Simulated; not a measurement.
# KZnP

```
CELL_PARAMETERS angstrom
4.09000 0.00000 0.00000
-2.04500 3.54204 0.00000
0.00000 0.00000 10.14000
ATOMIC_POSITIONS crystal
K 0.00000 0.00000 0.00000
K 0.00000 0.00000 0.50000
Zn 0.33333 0.66667 0.75000
Zn 0.66667 0.33333 0.25000
P 0.33333 0.66667 0.25000
P 0.66667 0.33333 0.75000
```

Atoms are numbered in the order listed.

The cell is COD entry 7221374, as deposited and not checked against the literature; nothing was relaxed.

Methods: DFT, PBE, all-electron LAPW, scalar-relativistic; DFT, PBE, PAW with the program's default frozen-core files, scalar-relativistic; DFT, PBE, all-electron PAW with datasets made for the crystal, scalar-relativistic.

For LAPW: a Γ-centred 10×10×4 k mesh, Fermi–Dirac smearing of 0.03 eV, basis error target 0.5 meV/atom, no spin polarisation. PAW takes a cutoff of 420 eV at this cell. The crystal-made all-electron datasets (AE datasets) take a cutoff of 240 eV at this cell. The runs share mesh, smearing and spin set-up. Values come from LAPW unless marked.

| Quantity | Value |
| --- | --- |
| Pressure at this cell | 0.57 GPa |
| Stress xx, yy, zz (compression positive) | 0.48, 0.48, 0.75 GPa |
| Field gradients Vzz (crystal-made datasets) | K1 -1.71 (η = 0.00), Zn3 13.51 (η = 0.00), P5 -2.11 (η = 0.00) in 10²¹ V/m² |
| Volume per atom | 24.48 Å³ |

Predict this quantity. Band gap.

0.92 eV, direct at Γ.

Predict this quantity. Löwdin charges (with 0.60 e of the cell spilling out of the atomic basis, so their sizes and signs hang on that basis).

K1 0.63, Zn3 1.14, P5 -1.47 e.

Bader charges (from the PAW run): what does the calculation give?

K1 +0.75, Zn3 +0.38, P5 -1.13 e.

Cost: 3 timed runs behind this (inputs of 6 atoms) took 32 to 79 s of wall time each, on 2 threads (processor not recorded). The program was a development build.
